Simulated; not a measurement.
# ZrCl: frozen-core PAW against all-electron methods

```
Zr Cl
1.0
     1.70500    0.98438    8.88667
    -1.70500    0.98438    8.88667
     0.00000   -1.96876    8.88667
Zr Cl
2 2
Cartesian
  0.0000 0.0000 3.4018
  0.0000 0.0000 23.2582
  0.0000 0.0000 9.8855
  0.0000 0.0000 16.7745
```

Atoms are numbered in the order listed.

The cell comes from COD entry 1530903, which wasn't checked; take it as a given geometry.

Levels of theory: DFT, LDA, PAW with the program's default frozen-core files, scalar-relativistic; DFT, LDA, all-electron PAW with datasets made for the crystal, scalar-relativistic; DFT, LDA, all-electron LAPW, scalar-relativistic.

For PAW: a Γ-centred 9×9×9 k mesh, Fermi–Dirac smearing of 0.02 eV, cutoff 420 eV, no spin polarisation; the PAW files were made with PBE, and the program remakes their frozen cores for this functional. The crystal-made all-electron datasets (AE datasets) take a cutoff of 240 eV at this cell. LAPW targets a basis error of 0.5 meV/atom. The runs share mesh, smearing and spin set-up. Plane-wave (PAW) pressures include the program's estimate of the Pulay term.

Stress and pressure are positive in compression.

Levels count from the Fermi level.

| quantity | PAW | AE datasets | LAPW |
| --- | --- | --- | --- |
| pressure (GPa) | -5.66 | -5.64 | -5.64 |
| stress xx (GPa) | -3.13 | -3.12 | -3.12 |
| stress zz (GPa) | -10.71 | -10.70 | -10.70 |
| force on Zr1, z (eV/Å) | -5.181 | -5.183 | -5.183 |
| force on Cl3, z (eV/Å) | 3.938 | 3.939 | 3.939 |
| highest filled level at S2 (eV) | -0.744 | -0.744 | -0.744 |
| lowest empty level at S2 (eV) | 0.706 | 0.706 | 0.706 |
| highest filled level at H0 (eV) | -0.738 | -0.738 | -0.738 |
| lowest empty level at H0 (eV) | 0.789 | 0.789 | 0.789 |
| highest filled level at H2 (eV) | -0.738 | -0.738 | -0.738 |
| lowest empty level at H2 (eV) | 0.789 | 0.789 | 0.789 |

PAW's pressure differs from the LAPW value by -0.02 GPa. Datasets made for the crystal and LAPW share parts of one code, so their agreement isn't an independent check.

Run times: 3 timed runs behind this (inputs of 4 atoms) needed 15 to 36 s of wall time each, on one thread of AMD EPYC 9R45 (Zen 5). Launch command: `dft run input.yaml --threads 1 --pin off --max-ram 4096MiB --backend cpu --events-out ev --progress --plain --runs-dir out`. The hosts were shared, and the program was a development build.
